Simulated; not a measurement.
TiZn3: strain energy, fitted

TiZn3, Pm-3m, a = 3.855 Å. The structure is a COD entry; whether it is the stable form wasn't checked. The program: PBEsol, PAW, 420 eV, Γ-centred 14×14×14 mesh on 4 atoms, Gaussian smearing 0.10 eV; no spin polarisation. Series: biaxial strain in the a-b plane, c and atoms relaxed; x is the strain in per cent. y is the free energy over the unstrained cell, V0 = 14.324 Å³/atom.

```
x (%) y (meV/atom)
 -6.0             ?
 -4.0         22.88
 -2.0          4.13
  0.0          0.00
  2.0          2.17
  4.0          8.42
  6.0         18.90
```

Q: Fit y = c2 x² + c3 x³ to the other rows, turn c2 into a modulus, and predict the missing energy.

A: Least squares on the rows shown. y = 1.0297 x² − 0.088499 x³. In eV per unit strain² c2 is 10.30; M is the biaxial modulus (E = M V0 ε²): 10.30 × 160.2 / (14.324) = 115 GPa. With a term in x⁴ added, the coefficient of x² becomes 0.7860, 24 % less, which shows how far this figure hangs on the form. At x = -6.0 the fit asked for gives 56.18 meV/atom. The run gave 61.30 meV/atom, so the fit is 5.12 meV/atom too low, 8.4 % of the span of the series, against an rms of 1.36 meV/atom on the fitted rows. The row lies outside the fitted range. With a term in x⁴ added, a fit to the same known rows predicts 68.06 meV/atom, which misses by about as much or more on the other side: the known rows don't fix the higher terms.

Wall-clock times with 4 atoms in the input, where recorded: PBEsol single point, 15 s on one thread of Arm Neoverse V1; PBEsol cell relaxation (6 runs), 2.4 to 3.8 min each on one thread of Arm Neoverse V2. The times give a sense of scale, and aren't a controlled comparison. The hosts were shared, so the times are rough. The program was a development build.
